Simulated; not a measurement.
## RbAu under changes of volume

One of the cells (34.410 Å³/atom); the others are scaled copies at fixed shape and fractional positions:

```xyz
2
Lattice="4.0980 0.0000 0.0000 0.0000 4.0980 0.0000 0.0000 0.0000 4.0980" Properties=species:S:1:pos:R:3 pbc="T T T"
Au    0.0000    0.0000    0.0000
Rb    2.0490    2.0490    2.0490
```

* Program: an electronic-structure code
* Functional: PBE
* Potentials or basis: built-in PAW
* Cutoff: 420 eV (not typed: the program's choice for these potentials)
* k mesh: 6 × 6 × 6
* Occupations: fermi-dirac, width 0.05 eV
* Spin: no spin polarisation

| volume (Å³/atom) | energy over the lowest point (meV/atom) | pressure (GPa) |
| --- | --- | --- |
| 32.345 | ? | ? |
| 33.034 | 19.62 | 1.8 |
| 33.722 | 12.80 | 1.4 |
| 34.410 | 7.57 | 1.0 |
| 35.098 | 3.78 | 0.7 |
| 35.786 | 1.31 | 0.4 |
| 36.475 | 0.00 | 0.2 |

Q: What does the run at 32.345 Å³/atom give?

A: Energy over the lowest point 28.22 meV/atom; pressure 2.2 GPa.

Worked out: A Birch-Murnaghan fit of order 3 (a polynomial in V^(-2/3)) to the other rows has its minimum at 36.98 Å³/atom, just outside them, with B0 = V·E''(V) = 12.4 GPa and B' = 4.3. It gives 28.23 meV/atom at 32.345 Å³/atom, against the run's 28.22, and -dE/dV = 2.2 GPa, against 2.2.

Energies are extrapolated to zero smearing.

Cost: 7 timed runs behind this (PBE single point; inputs of 2 atoms) needed 1.2 to 1.9 s of wall time each (median 1.5 s), on one thread of Intel Xeon at 2.3 GHz. Launch command: `dft run input.yaml --threads 1 --pin off --max-ram 3584MiB --backend cpu --events-out ev --progress --plain --runs-dir out`. The hosts were shared with other jobs. The program was a development build.
